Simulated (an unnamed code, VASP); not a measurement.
# TiSe2: VASP beside the unnamed code

```
CELL_PARAMETERS angstrom
3.53600 0.00000 0.00000
-1.76800 3.06227 0.00000
0.00000 0.00000 6.00400
ATOMIC_POSITIONS crystal
Se 0.66667 0.33333 0.74480
Se 0.33333 0.66667 0.25520
Ti 0.00000 0.00000 0.00000
```

Alike in both runs: task single point; functional PBEsol; k mesh 9 × 9 × 5; occupations gaussian, width 0.05 eV; no spin polarisation.

|  | VASP | unnamed code |
| --- | --- | --- |
| version | VASP 6.6.1 | unnamed code |
| potentials or method | VASP PAW PBE potentials, release 64 (Se_GW, Ti_sv_GW) | unnamed-code PAW |
| plane-wave cutoff (eV) | 550 | 420 |
| valence electrons in the cell | 24 | 44 |

```tsv
	VASP	unnamed code	unnamed code less VASP
gap on the k mesh at the Fermi level (eV)	none	none	-
pressure (GPa)	-2.6	-2.3	+0.26
largest component of the traceless stress (GPa)	0.93	0.92	-0.010
rms of the force components (eV/Å)	0.039	0.046	+0.0061
```

Atom by atom the forces differ by 0.006 eV/Å (rms over components). A gap of «none» marks a metal or a gap that the smearing closes. The functional is the same, so the differences come from potentials, cutoffs and numerics. The two sets of potentials don't hold the same shells in valence.

Caveats: this functional lacks dispersion, which binds the layers, so the pressure and a relaxed spacing across them are unreliable; the PAW data sets were made with another functional, which shifts forces and pressure a little (VASP); the PAW data sets come from PBE, with cores solved anew for the run's functional, which leaves a small shift of forces and pressure (unnamed code).

Cost of the runs:

- unnamed code: 2.5 s of wall time on 2 threads of an Arm Neoverse V1, started by `dft run input.yaml --threads 2 --pin off --max-ram 5632MiB --backend cpu --events-out ev --progress --plain --runs-dir out`.

Each run was timed once on a host shared with other jobs, which can slow it. A time includes anything else that the run computed. The unnamed code was a development build.
